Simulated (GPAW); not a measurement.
# MgSc (Pm-3m) in GPAW: convergence with smearing function

Aim: find how far smearing function must go before the results for MgSc settle, at PBE. This setting moves, with any that are tied to it; all else stays.

Everything below comes from runs of GPAW 26.7.0. Logs are shortened: lines on timing, memory, paths and dates and some standing lists are left out, and cuts for length are marked. The log counts tension as positive stress, the text compression.

## Step 1: The crystal as given

It takes space group Pm-3m (No. 221, cubic). The conventional cell has a = 3.596 Å, b = 3.596 Å, c = 3.596 Å, α = 90.00°, β = 90.00°, γ = 90.00°. Sc (site symmetry m-3m) has 8 Mg at 3.11 Å as nearest neighbours. Mg (site symmetry m-3m) is surrounded by 8 Sc at 3.11 Å.

The cell comes from a database or a generator and needn't be the stable form of this composition.

## Step 2: With smearing function fermi-dirac

run.py reads:

```python
from ase.dft.bandgap import bandgap
from ase.io import read, write
from ase.units import GPa
from gpaw import GPAW, PW

atoms = read('MgSc.xyz')

calc = GPAW(mode=PW(800),
            xc='PBE',
            kpts={'size': (7, 7, 7), 'gamma': True},
            occupations={'name': 'fermi-dirac', 'width': 0.1},
            nbands=21,
            convergence={'density': 1e-05, 'energy': 1e-05},
            maxiter=100,
            txt='gpaw.txt')
atoms.calc = calc
energy = atoms.get_potential_energy()
forces = atoms.get_forces()
stress = atoms.get_stress()
calc.write('gs.gpw')
write('result.traj', atoms)
print(f'Energy: {energy:.6f} eV')
print('Forces (eV/A):')
print(forces.round(4))
print('Stress (GPa):', (stress / GPa).round(3))
print('Fermi level:', round(calc.get_fermi_level(), 4), 'eV')
print(f'Gap: {bandgap(calc)[0]:.4f} eV, direct: {bandgap(calc, direct=True)[0]:.4f} eV')
```

MgSc.xyz reads:

```xyz
2
Lattice="3.5964512400 0.0000000000 0.0000000000 0.0000000000 3.5964512400 0.0000000000 0.0000000000 0.0000000000 3.5964512400" Properties=species:S:1:pos:R:3 pbc="T T T"
Sc     1.7982256200      1.7982256200      1.7982256200
Mg     0.0000000000      0.0000000000      0.0000000000
```

Potentials or basis: GPAW PAW data sets (gpaw-data 1.2.1), pw.

Started as:

```bash
$ OMP_NUM_THREADS=1 python run.py
```

Run time: 16 s. Hardware: 1 thread of Arm Neoverse V1, shared host; peak memory 0.17 GiB.

Results (log left out):

| Property | Result |
| --- | --- |
| Free energy | -6.4133 eV |
| Pressure | 0.0 GPa |
| Band gap on the k mesh | none (metal or under the smearing width) |

## Step 3: With smearing function gaussian

Changes to run.py since step 2:

```diff
@@ -10,3 +10,3 @@
             kpts={'size': (7, 7, 7), 'gamma': True},
-            occupations={'name': 'fermi-dirac', 'width': 0.1},
+            occupations={'name': 'methfessel-paxton', 'order': 0, 'width': 0.1},
             nbands=21,
```

MgSc.xyz is that of step 2.

Potentials or basis: GPAW PAW data sets (gpaw-data 1.2.1), pw.

Started as:

```bash
$ OMP_NUM_THREADS=1 python run.py
```

It took 16 s on 1 thread of Arm Neoverse V1, shared host; peak memory 0.17 GiB.

It converged, with:

```
Free energy            : -6.3825 eV
Pressure               : -0.1 GPa
Band gap on the k mesh : none (metal or under the smearing width)
```

## Step 4: With smearing function marzari-vanderbilt

Changes to run.py since step 3:

```diff
@@ -10,3 +10,3 @@
             kpts={'size': (7, 7, 7), 'gamma': True},
-            occupations={'name': 'methfessel-paxton', 'order': 0, 'width': 0.1},
+            occupations={'name': 'marzari-vanderbilt', 'width': 0.1},
             nbands=21,
```

MgSc.xyz is that of step 3.

Started as:

```bash
$ OMP_NUM_THREADS=1 python run.py
```

It took 16 s on 1 thread of Arm Neoverse V1, shared host; peak memory 0.17 GiB.

It converged, with:

* Free energy: -6.3781 eV
* Pressure: -0.2 GPa
* Band gap on the k mesh: none (metal or under the smearing width)

## Step 5: With smearing function methfessel-paxton

Changes to run.py since step 4:

```diff
@@ -10,3 +10,3 @@
             kpts={'size': (7, 7, 7), 'gamma': True},
-            occupations={'name': 'marzari-vanderbilt', 'width': 0.1},
+            occupations={'name': 'methfessel-paxton', 'width': 0.1},
             nbands=21,
```

MgSc.xyz is that of step 4.

Started as:

```bash
$ OMP_NUM_THREADS=1 python run.py
```

It took 16 s on 1 thread of Arm Neoverse V1, shared host; peak memory 0.17 GiB.

It converged, with:

```
Free energy            : -6.3825 eV
Pressure               : -0.1 GPa
Band gap on the k mesh : none (metal or under the smearing width)
```

## Step 6: With smearing function tetrahedron-method

Changes to run.py since step 5:

```diff
@@ -10,3 +10,3 @@
             kpts={'size': (7, 7, 7), 'gamma': True},
-            occupations={'name': 'methfessel-paxton', 'width': 0.1},
+            occupations={'name': 'tetrahedron-method'},
             nbands=21,
```

MgSc.xyz is that of step 5.

Potentials or basis: GPAW PAW data sets (gpaw-data 1.2.1), pw.

Started as:

```bash
$ OMP_NUM_THREADS=1 python run.py
```

It took 16 s on 1 thread of Arm Neoverse V1, shared host; peak memory 0.17 GiB.

The run converged. Its results:

```yaml
Free_energy: -6.3282 eV
Pressure: 0.0 GPa
Band_gap_on_the_k_mesh: none (metal or under the smearing width)
```

## Step 7: With smearing function improved-tetrahedron-method

Changes to run.py since step 6:

```diff
@@ -10,3 +10,3 @@
             kpts={'size': (7, 7, 7), 'gamma': True},
-            occupations={'name': 'tetrahedron-method'},
+            occupations={'name': 'improved-tetrahedron-method'},
             nbands=21,
```

MgSc.xyz is that of step 6.

Potentials or basis: GPAW PAW data sets (gpaw-data 1.2.1), pw.

Started as:

```bash
$ OMP_NUM_THREADS=1 python run.py
```

gpaw.txt:

```text
__  _  _
 | _ |_)|_||  |
 |__||  | ||/\| - 26.7.0

Input parameters:
  mode=PW(ecut=800.0),
  convergence={'density': 1e-05, 'energy': 1e-05},
  kpts=MonkhorstPack(size=(7, 7, 7), gamma=True),
  maxiter=100,
  nbands=21,
  occupations=Occupations(name='improved-tetrahedron-method'),
  xc=XC(name='PBE')

Diagonalizing LCAO Hamiltonian
Converting LCAO to pw mode
   .--------.
  /|        |
 * |        |
 | |  Sc    |
 | .--------.
 |/        /
 Mg-------*

Atoms  # Å, Bohr magnetons
|   | symbol |        x |        y |        z |    initial magnetic moments |
|---|--------|----------|----------|----------|-----------------------------|
| 0 |     Sc | 1.798226 | 1.798226 | 1.798226 | ( 0.0000,  0.0000,  0.0000) |
| 1 |     Mg | 0.000000 | 0.000000 | 0.000000 | ( 0.0000,  0.0000,  0.0000) |

Unit cell  # Å
| periodic |        x |        y |        z |  lengths |    angles |
|----------|----------|----------|----------|----------|-----------|
|      yes | 3.596451 | 0.000000 | 0.000000 | 3.596451 | 90.000000 |
|      yes | 0.000000 | 3.596451 | 0.000000 | 3.596451 | 90.000000 |
|      yes | 0.000000 | 0.000000 | 3.596451 | 3.596451 | 90.000000 |

Number of symmetries: 48
Symmetry operations  # r_c * U_cc + t_c -> r_c
|    | kind |            matrix            |
|----|------|------------------------------|
|  0 |  E   |  1, 0, 0,  0, 1, 0,  0, 0, 1 |
|  1 |  σ   |  1, 0, 0,  0, 1, 0,  0, 0,-1 |
|  2 |  σ   |  1, 0, 0,  0, 0, 1,  0, 1, 0 |
|  3 |  C4  |  1, 0, 0,  0, 0, 1,  0,-1, 0 |
|  4 |  C4  |  1, 0, 0,  0, 0,-1,  0, 1, 0 |
|  5 |  σ   |  1, 0, 0,  0, 0,-1,  0,-1, 0 |
|  6 |  σ   |  1, 0, 0,  0,-1, 0,  0, 0, 1 |
|  7 |  C2  |  1, 0, 0,  0,-1, 0,  0, 0,-1 |
|  8 |  σ   |  0, 1, 0,  1, 0, 0,  0, 0, 1 |
|  9 |  C2  |  0, 1, 0,  1, 0, 0,  0, 0,-1 |
| 10 |  C3  |  0, 1, 0,  0, 0, 1,  1, 0, 0 |
| 11 |  S6  |  0, 1, 0,  0, 0, 1, -1, 0, 0 |
| 12 |  S6  |  0, 1, 0,  0, 0,-1,  1, 0, 0 |
| 13 |  C3  |  0, 1, 0,  0, 0,-1, -1, 0, 0 |
| 14 |  C4  |  0, 1, 0, -1, 0, 0,  0, 0, 1 |
| 15 |  S4  |  0, 1, 0, -1, 0, 0,  0, 0,-1 |
| 16 |  C3  |  0, 0, 1,  1, 0, 0,  0, 1, 0 |
| 17 |  S6  |  0, 0, 1,  1, 0, 0,  0,-1, 0 |
| 18 |  σ   |  0, 0, 1,  0, 1, 0,  1, 0, 0 |
| 19 |  C4  |  0, 0, 1,  0, 1, 0, -1, 0, 0 |
| 20 |  C2  |  0, 0, 1,  0,-1, 0,  1, 0, 0 |
| 21 |  S4  |  0, 0, 1,  0,-1, 0, -1, 0, 0 |
| 22 |  S6  |  0, 0, 1, -1, 0, 0,  0, 1, 0 |
| 23 |  C3  |  0, 0, 1, -1, 0, 0,  0,-1, 0 |
| 24 |  S6  |  0, 0,-1,  1, 0, 0,  0, 1, 0 |
| 25 |  C3  |  0, 0,-1,  1, 0, 0,  0,-1, 0 |
| 26 |  C4  |  0, 0,-1,  0, 1, 0,  1, 0, 0 |
| 27 |  σ   |  0, 0,-1,  0, 1, 0, -1, 0, 0 |
| 28 |  S4  |  0, 0,-1,  0,-1, 0,  1, 0, 0 |
| 29 |  C2  |  0, 0,-1,  0,-1, 0, -1, 0, 0 |
| 30 |  C3  |  0, 0,-1, -1, 0, 0,  0, 1, 0 |
| 31 |  S6  |  0, 0,-1, -1, 0, 0,  0,-1, 0 |
| 32 |  C4  |  0,-1, 0,  1, 0, 0,  0, 0, 1 |
| 33 |  S4  |  0,-1, 0,  1, 0, 0,  0, 0,-1 |
| 34 |  S6  |  0,-1, 0,  0, 0, 1,  1, 0, 0 |
| 35 |  C3  |  0,-1, 0,  0, 0, 1, -1, 0, 0 |
| 36 |  C3  |  0,-1, 0,  0, 0,-1,  1, 0, 0 |
| 37 |  S6  |  0,-1, 0,  0, 0,-1, -1, 0, 0 |
| 38 |  σ   |  0,-1, 0, -1, 0, 0,  0, 0, 1 |
| 39 |  C2  |  0,-1, 0, -1, 0, 0,  0, 0,-1 |
| 40 |  σ   | -1, 0, 0,  0, 1, 0,  0, 0, 1 |
| 41 |  C2  | -1, 0, 0,  0, 1, 0,  0, 0,-1 |
| 42 |  C2  | -1, 0, 0,  0, 0, 1,  0, 1, 0 |
| 43 |  S4  | -1, 0, 0,  0, 0, 1,  0,-1, 0 |
| 44 |  S4  | -1, 0, 0,  0, 0,-1,  0, 1, 0 |
| 45 |  C2  | -1, 0, 0,  0, 0,-1,  0,-1, 0 |
| 46 |  C2  | -1, 0, 0,  0,-1, 0,  0, 0, 1 |
| 47 |  i   | -1, 0, 0,  0,-1, 0,  0, 0,-1 |

BZ-sampling:
  Number of BZ points: 343
  Number of IBZ points: 20

  Monkhorst-Pack size: [7, 7, 7]
  Monkhorst-Pack shift: [0, 0, 0]

K-points  # in reciprocal-cell coordinates
|     |                                coordinates |     weight |
|-----|--------------------------------------------|------------|
|   0 | (  0.00000000,   0.00000000,   0.00000000) | 0.00291545 |
|   1 | (  0.14285714,   0.00000000,   0.00000000) | 0.01749271 |
|   2 | (  0.14285714,   0.14285714,   0.00000000) | 0.03498542 |
|   3 | (  0.14285714,   0.14285714,   0.14285714) | 0.02332362 |
|   4 | (  0.28571429,   0.00000000,   0.00000000) | 0.01749271 |
|   5 | (  0.28571429,   0.14285714,   0.00000000) | 0.06997085 |
|   6 | (  0.28571429,   0.14285714,   0.14285714) | 0.06997085 |
|   7 | (  0.28571429,   0.28571429,   0.00000000) | 0.03498542 |
|   8 | (  0.28571429,   0.28571429,   0.14285714) | 0.06997085 |
|   9 | (  0.28571429,   0.28571429,   0.28571429) | 0.02332362 |
| ... |                                            |            |
|  19 | (  0.42857143,   0.42857143,   0.42857143) | 0.02332362 |

Plane wave coefficients: 2417
Cutoff: 800.0 eV

Spin-components: 1 (collinear spins)
Bands:           21
Projectors:      11
Spin-degeneracy: 2
Datatype:        complex128

Parallelization:
  kpt:    1
  domain: 1
  band:   1

Density:
  Valence electrons: 21.0
  Components: 1
  Grid points: [24 24 24]
  Charge: 0.0  # |e|

Potential:
  Grid points: [24 24 24]

species:
  Sc:
    name:    Scandium
    Z:       21.0
    valence: 11
    core:    10
    charge:  0.0  # [|e|]
    compensation charges:
      type: gauss
      rc: 0.39  # [Å]
      lmax: 2
    cutoffs:
      filter: 2.14  # [Å]
      core: 1.08  # [Å]
    projectors
    | kind |    occ | energy [eV] | rcut [Å] |
    |------|--------|-------------|----------|
    |   3s |  2.000 |     -55.031 |    1.228 |
    |   4s |  2.000 |      -4.183 |    1.228 |
    |   3p |  6.000 |     -33.625 |    1.281 |
    |   4p |  0.000 |      -1.467 |    1.281 |
    |   3d |  1.000 |      -3.233 |    1.196 |
    |    d |        |      23.979 |    1.196 |

    Using partial waves for Sc as LCAO basis

  Mg:
    name:    Magnesium
    Z:       12.0
    valence: 10
    core:    2
    charge:  0.0  # [|e|]
    compensation charges:
      type: gauss
      rc: 0.33  # [Å]
      lmax: 2
    cutoffs:
      filter: 1.86  # [Å]
      core: 0.54  # [Å]
    projectors
    | kind |    occ | energy [eV] | rcut [Å] |
    |------|--------|-------------|----------|
    |   2s |  2.000 |     -79.840 |    1.090 |
    |   3s |  2.000 |      -4.705 |    1.090 |
    |   2p |  6.000 |     -46.613 |    1.085 |
    |   3p |  0.000 |      -1.330 |    1.085 |
    |    d |        |       0.000 |    1.037 |

    Using partial waves for Mg as LCAO basis

Reference energy: -26238.528009  # eV

eigensolver:
  PPCG
  Converge bands: occupied
  niter=2

density mixing:
  MSR1-Mixer
  Pratt-step length: 0.05
  Maximum mixing coefficient: 0.75
  Old densities: 10
  SVD Regularization: 0.005
  Good broyden scale: 1.0
  Trust region scale: 1.0
  Backstep threshold: 4.0
  History deletion threshold: 6.0
  Fourier metric: weight=20.0, sigma=0.015

occupation numbers:
  TetrahedronMethod(rcell=[[0.27805187204484383, 0.0, 0.0], [0.0, 0.27805187204484383, 0.0], [0.0, 0.0, 0.27805187204484383]], size=[7, 7, 7], bz2ibzmap=[19, 18, 17, 16, 17, 18, 19, 18, 15, 14, 13, 14, 15, 18, 17, 14, 12, 11, 12, 14, 17, 16, 13, 11, 10, 11, 13, 16, 17, 14, 12, 11, 12, 14, 17, 18, 15, 14, 13, 14, 15, 18, 19, 18, 17, 16, 17, 18, 19, 18, 15, 14, 13, 14, 15, 18, 15, 9, 8, 7, 8, 9, 15, 14, 8, 6, 5, 6, 8, 14, 13, 7, 5, 4, 5, 7, 13, 14, 8, 6, 5, 6, 8, 14, 15, 9, 8, 7, 8, 9, 15, 18, 15, 14, 13, 14, 15, 18, 17, 14, 12, 11, 12, 14, 17, 14, 8, 6, 5, 6, 8, 14, 12, 6, 3, 2, 3, 6, 12, 11, 5, 2, 1, 2, 5, 11, 12, 6, 3, 2, 3, 6, 12, 14, 8, 6, 5, 6, 8, 14, 17, 14, 12, 11, 12, 14, 17, 16, 13, 11, 10, 11, 13, 16, 13, 7, 5, 4, 5, 7, 13, 11, 5, 2, 1, 2, 5, 11, 10, 4, 1, 0, 1, 4, 10, 11, 5, 2, 1, 2, 5, 11, 13, 7, 5, 4, 5, 7, 13, 16, 13, 11, 10, 11, 13, 16, 17, 14, 12, 11, 12, 14, 17, 14, 8, 6, 5, 6, 8, 14, 12, 6, 3, 2, 3, 6, 12, 11, 5, 2, 1, 2, 5, 11, 12, 6, 3, 2, 3, 6, 12, 14, 8, 6, 5, 6, 8, 14, 17, 14, 12, 11, 12, 14, 17, 18, 15, 14, 13, 14, 15, 18, 15, 9, 8, 7, 8, 9, 15, 14, 8, 6, 5, 6, 8, 14, 13, 7, 5, 4, 5, 7, 13, 14, 8, 6, 5, 6, 8, 14, 15, 9, 8, 7, 8, 9, 15, 18, 15, 14, 13, 14, 15, 18, 19, 18, 17, 16, 17, 18, 19, 18, 15, 14, 13, 14, 15, 18, 17, 14, 12, 11, 12, 14, 17, 16, 13, 11, 10, 11, 13, 16, 17, 14, 12, 11, 12, 14, 17, 18, 15, 14, 13, 14, 15, 18, 19, 18, 17, 16, 17, 18, 19], parallel_layout=<1x1x1>)

poisson solver:
  ecut: 6400.0  # eV

xc functional:
  name: PBE with 2 nearest neighbor stencil

convergence criteria:
- Maximum integral of absolute [dens]ity change: 1e-05 electrons / valence electron
- Maximum [total energy] change in last 3 cyles: 1e-05 eV / valence electron
- Maximum integral of absolute [eigenst]ate change: 4e-08 eV^2 / valence electron
maximum number of iterations: 100

SCF iterations
|iter     | |      energy | eigst |  dens |
|---------|-|-------------|-------|-------|
|iter:   1| |   -6.455232 | +0.32 |       |
|iter:   2| |   -6.440276 | -1.02 | -1.43 |
|iter:   3| |   -6.373423 | -1.70 | -1.48 |
|iter:   4| |   -6.375041 | -2.93 | -1.97 |
|iter:   5| |   -6.375497 | -3.22 | -2.26 |
|iter:   6| |   -6.375459 | -4.78 | -3.22 |
|iter:   7| |   -6.375460c| -6.21 | -3.92 |
|iter:   8| |   -6.375460c| -7.43c| -4.70 |
|iter:   9| |   -6.375460c| -7.80c| -5.25c|

Converged in 9 steps
Energy contributions relative to reference atoms: (reference = -26238.528009)

Energy contributions:
  Kinetic:          -1.891842
  Coulomb:           3.296122
  Zero:              0.137785
  External:          0.000000
  Xc:               -7.917525
  Entropy:           0.000000
  Spinorbit:         0.000000
  ----------------------------
  Free energy:      -6.375460
  Extrapolated:     -6.375460

dipole moment: (-5.183154, -5.183154, -5.183154)  # |e|*Ang

Fermi level: 4.622
Eigenvalues  # (at kpt = [0.000, 0.000, 0.000])
| band index |      eig [eV] | occ [0-2] |
|------------|---------------|-----------|
|          0 |       -70.475 |     2.000 |
|        ... |               |           |
|          3 |       -37.250 |     2.000 |
|          4 |       -37.250 |     2.000 |
|          5 |       -23.788 |     2.000 |
|          6 |       -23.788 |     2.000 |
|          7 |       -23.788 |     2.000 |
|          8 |        -1.327 |     2.000 |
[... 8 lines left out ...]
|         17 |        13.041 |     0.000 |
|         18 |        13.041 |     0.000 |
|        ... |               |           |
|         20 |        21.033 |     0.000 |

No gap
No difference between direct/indirect transitions

Forces  # eV/Ang
|        x |        y |        z |
|----------|----------|----------|
|  0.00000 |  0.00000 |  0.00000 |  # Sc   0
| -0.00000 | -0.00000 | -0.00000 |  # Mg   1

Stress tensor  # eV/Ang^3
|        x |        y |        z |
|----------|----------|----------|
| 0.000388 | 0.000000 | 0.000000 |
| 0.000000 | 0.000388 | 0.000000 |
| 0.000000 | 0.000000 | 0.000388 |

# Writing to gs.gpw (mode='')
```

Wall time 16 s (1 thread of Arm Neoverse V1, shared host); peak memory 0.17 GiB.

Results:

| Quantity | Value |
| --- | --- |
| Free energy | -6.3755 eV |
| Pressure | -0.1 GPa |
| Band gap on the k mesh | none (metal or under the smearing width) |

## Step 8: Summary

```tsv
smearing function	energy less the tightest run, at zero smearing (meV/atom)	pressure (GPa)	SCF cycles	CPU time (s)	peak memory (GiB)
fermi-dirac	-0.65	0.00	9	16	0.17
gaussian	-0.91	-0.13	9	16	0.17
marzari-vanderbilt	-1.30	-0.17	9	16	0.17
methfessel-paxton	-0.91	-0.13	9	16	0.17
tetrahedron-method	23.64	0.00	9	16	0.17
improved-tetrahedron-method	0.00	-0.06	9	16	0.17
```

Against the tightest run, the pressure stays within 0.1 GPa from methfessel-paxton on. Not settled before the last step: the energy (to 1 meV/atom). Narrower smearing needs a denser k mesh, so at a fixed mesh the narrowest width isn't the most accurate. The tightest run that finished is the yardstick and may itself not be fully converged.
